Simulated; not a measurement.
## ThRu3B2

Method: PBE, scalar-relativistic; no spin polarisation; PAW, 420 eV, 6×6×10 k-mesh, Gaussian smearing of 0.05 eV; PAW files: the program's generated set soft_2.

```
CELL_PARAMETERS angstrom
5.54528 0.00000 0.00000
-2.77264 4.80236 0.00000
0.00000 0.00000 3.07412
ATOMIC_POSITIONS crystal
Th 0.00000 0.00000 0.00000
B 0.33333 0.66667 0.00000
B 0.66667 0.33333 0.00000
Ru 0.50000 0.00000 0.50000
Ru 0.50000 0.50000 0.50000
Ru 0.00000 0.50000 0.50000
```

The chain of runs began from a cell as deposited in COD, expanded in volume.

The cell is relaxed to zero pressure at this level.

The cell has space group P6/mmm (read at 0.01 Å). In it the stress is 0.01, 0.01, -0.02, 0.00, 0.00, 0.00 GPa and the largest force component 0.000 eV/Å. Each change below starts from this cell, without further relaxation. Stress is in GPa, positive in compression, in the order xx, yy, zz, yz, xz, xy; energies are counted from the cell above and are free energies with the smearing's entropy, which match forces and stress in a metal.

Question: One atom was moved along a Cartesian axis, and these forces appeared. Which atom, and about how far?
```
atom  Fx (eV/Å)      Fy      Fz
 Th1      0.000   0.000   0.022
  B2      0.000  -0.002   0.053
  B3      0.000   0.002   0.053
 Ru4      0.000   0.000  -0.095
 Ru5      0.000   0.000  -0.016
 Ru6      0.000   0.000  -0.016
```

Answer: Atom 4 (Ru) is moved by 0.02 Å along z; the energy changes by 0.9 meV per cell.

Question: One atom was moved along a Cartesian axis, and these forces appeared. Which atom, and about how far?
```tsv
atom	Fx (eV/Å)	Fy	Fz
Th1	0.000	0.000	-0.008
B2	0.000	0.000	0.208
B3	0.000	0.000	-0.840
Ru4	0.000	-0.046	0.214
Ru5	-0.040	0.023	0.214
Ru6	0.040	0.023	0.214
```

Answer: Atom 3 (B) is moved by 0.08 Å along z; the energy changes by 33.5 meV per cell.

Question: A single strain component, atoms carried along, gave the stress 0.02, 0.07, 0.10, 1.61, 0.00, 0.00. Which component, and about how large?

Answer: An engineering strain of -2 % in yz; the energy changes by 8.2 meV per cell.

Question: What stress follows from an engineering strain of -1 % in xz, atoms carried along?

Answer: 0.02, 0.01, 0.01, 0.00, 0.80, 0.00 GPa; the energy changes by 2.0 meV per cell.
The change of the stress over the strain gives a clamped-atom stiffness of about 80 GPa for this component.
In a harmonic crystal the energy would rise by V(½Cε² − σ₀ε), with σ₀ the stress of the unstrained cell, = 2.0 meV, which matches.

Question: All atoms and the cell are disturbed at random:
```
CELL_PARAMETERS angstrom
5.51106 0.02159 -0.00478
-2.73684 4.79976 0.00967
-0.00265 0.00466 3.04307
ATOMIC_POSITIONS crystal
Th 0.04004 0.02362 0.02878
B 0.34888 0.64867 0.97805
B 0.62188 0.33770 0.98331
Ru 0.49803 0.01366 0.48324
Ru 0.49304 0.47006 0.43925
Ru 0.99813 0.50629 0.58738
```
Give the energy change, the stress and the forces.

Answer: 1742.0 meV per cell; stress 13.50, 11.56, 18.46, 2.03, -0.15, -4.96 GPa.
```tsv
atom	Fx (eV/Å)	Fy	Fz
Th1	-1.418	-1.376	-0.372
B2	-1.467	1.406	0.368
B3	4.044	-1.657	-1.357
Ru4	1.889	-2.872	0.315
Ru5	-3.602	4.670	2.561
Ru6	0.553	-0.172	-1.515
```

Question: All atoms and the cell are disturbed at random:
```xyz
6
Lattice="5.5355 0.0261 -0.0178 -2.7452 4.8249 0.0000 -0.0099 -0.0057 3.1222" Properties=species:S:1:pos:R:3 pbc="T T T"
Th    0.0771    0.0478    0.0452
B    -0.0861    3.0269    0.0012
B     2.8766    1.6684   -0.0046
Ru    2.6382   -0.0677    1.3643
Ru    1.2475    2.5757    1.6199
Ru   -1.1873    2.4426    1.6217
```
Give the energy change, the stress and the forces.

Answer: 1916.5 meV per cell; stress 12.07, 0.45, 8.58, 0.22, 1.04, 1.11 GPa.
```
atom  Fx (eV/Å)      Fy      Fz
 Th1     -0.161  -0.197  -0.244
  B2      1.600   1.674   0.800
  B3     -0.885  -0.443  -0.177
 Ru4      0.753   3.688   0.721
 Ru5      5.907  -1.658  -0.348
 Ru6     -7.214  -3.063  -0.751
```

Spin–orbit coupling, which matters for such heavy elements, is left out.

Cost: 7 timed runs behind this (PBE single point; inputs of 6 atoms) needed 4.7 to 23 s of wall time each (median 9.6 s), on 4 threads of Arm Neoverse V1. Launch command: `dft run input.yaml --threads 4 --pin off --max-ram 8192MiB --backend cpu --events-out ev --progress --plain --runs-dir out`. The hosts were shared, and the program was a development build.
